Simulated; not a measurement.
Write the native input for the program that does the following.

| Property | Result |
| --- | --- |
| Task | band structure |
| Functional | r2SCAN |
| Potentials or basis | all-electron LAPW, scalar-relativistic |
| Cutoff | 199 eV (chosen from the basis error) |
| Basis error allowed | 0.001 eV/atom |
| k mesh | 7 × 7 × 7 |
| Occupations | fermi-dirac, width 0.05 eV |
| Spin | no spin polarisation |

MgTe:

```
CELL_PARAMETERS angstrom
0.00000 3.23200 3.23200
3.23200 0.00000 3.23200
3.23200 3.23200 0.00000
ATOMIC_POSITIONS crystal
Te 0.25000 0.25000 0.25000
Mg 0.00000 0.00000 0.00000
```

The cell comes from a database or a generator and needn't be the stable form of this composition.

One way to write it, as run:

input.yaml

```yaml
crystal:
  lattice:
    - [0.0, 3.2319988239, 3.2319988239]
    - [3.2319988239, 0.0, 3.2319988239]
    - [3.2319988239, 3.2319988239, 0.0]
  atoms:
    - { symbol: Te, position: [0.25, 0.25, 0.25] }
    - { symbol: Mg, position: [0.0, 0.0, 0.0] }
kpoints:
  mp_grid: { grid: [7, 7, 7] }
  band_path:
    path:
      - [0.0, 0.0, 0.0]
      - [0.5, 0.0, 0.5]
      - [0.5, 0.25, 0.75]
      - [0.375, 0.375, 0.75]
      - [0.0, 0.0, 0.0]
      - [0.5, 0.5, 0.5]
      - [0.625, 0.25, 0.625]
      - [0.5, 0.25, 0.75]
    npoints: 6
scf:
  occupations: { method: fermi_dirac, width: 0.05 }
hamiltonian:
  xc: r2scan
  pseudopotentials: { kind: all_electron, lapw: { basis_error: 0.001 } }
output:
  forces: true
  stress: true
  eigenvalues: true
```

Potentials or basis: all-electron LAPW, scalar-relativistic.

Launch:

```bash
$ dft run input.yaml --threads 1 --pin off --max-ram 3072MiB --backend cpu --events-out ev --progress --plain --runs-dir out
```

Results of the run:

- Pressure: 0.0 GPa
- Band gap on the k mesh: 3.11 eV, direct
- Band gap along the path: 3.11 eV, direct

Caveat: spin-orbit coupling is left out, which moves the levels of the heavy elements.

Wall time 12 s on 1 thread of Arm Neoverse V2, with other jobs on the host, peak memory 0.29 GiB.
